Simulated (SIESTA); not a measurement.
InAs under changes of volume

One of the cells (28.529 Å³/atom); the others are scaled copies at fixed shape and fractional positions:

```
In As
1.0
     4.31140    0.00000    0.00000
    -2.15570    3.73378    0.00000
     0.00000    0.00000    7.08879
In As
2 2
Cartesian
  0.0000 2.4892 0.0042
  2.1557 1.2446 3.5486
  0.0000 2.4892 2.6577
  2.1557 1.2446 6.2021
```

Measurements of this composition are mostly on another form, of space group No. 216.

| Quantity | Value |
| --- | --- |
| Program | SIESTA 5.4.2 |
| Functional | AM05 |
| Potentials or basis | PseudoDojo 0.4 standard (PBEsol files) |
| Basis | DZP (energy shift 0.002 Ry; radii capped at 9.5 bohr) |
| Grid cutoff | 500 Ry |
| Energy shift | 0.002 Ry |
| k mesh | 7 × 7 × 4 |
| Occupations | fermi-dirac, width 0.05 eV |
| Spin | no spin polarisation |

| volume (Å³/atom) | energy over the lowest point (meV/atom) | pressure (GPa) | largest force (eV/Å) |
| --- | --- | --- | --- |
| 26.817 | 25.05 | 4.5 | 0.041 |
| 27.387 | 11.58 | 3.1 | 0.037 |
| 27.958 | 2.96 | 1.8 | 0.035 |
| 28.529 | 0.02 | 0.6 | 0.031 |
| 29.099 | 0.00 | -0.5 | 0.022 |
| 29.670 | ? | ? | ? |
| 30.240 | 10.10 | -2.2 | 0.015 |

Question: What does the run at 29.670 Å³/atom give?

Answer: Energy over the lowest point 3.61 meV/atom; pressure -1.4 GPa; largest force 0.017 eV/Å.

Worked out: A Birch-Murnaghan fit of order 3 (a polynomial in V^(-2/3)) to the other rows has its minimum at 28.75 Å³/atom with B0 = V·E''(V) = 51 GPa (rough, since the energies scatter) at fixed shape and positions, which overstates the stiffness. It gives 3.75 meV/atom at 29.670 Å³/atom, against the run's 3.61, and -dE/dV = -1.4 GPa, against -1.4.

Energies are extrapolated to zero smearing.

Caveats: semicore shells carry a single zeta, which can move pressures by several GPa and volumes by a few percent; the potentials were made for another functional, which shifts forces and pressure; the basis of atomic orbitals isn't converged, which shifts pressures, moduli and gaps.

Timing: 7 timed runs behind this (AM05 single point; inputs of 4 atoms) took 59 to 69 s of wall time each (median 63 s), on one thread of Intel Xeon Platinum 8488C (Sapphire Rapids). Launch command of the longest: `siesta InAs.fdf > InAs.out 2>&1`. The hosts were shared, so the times are rough.
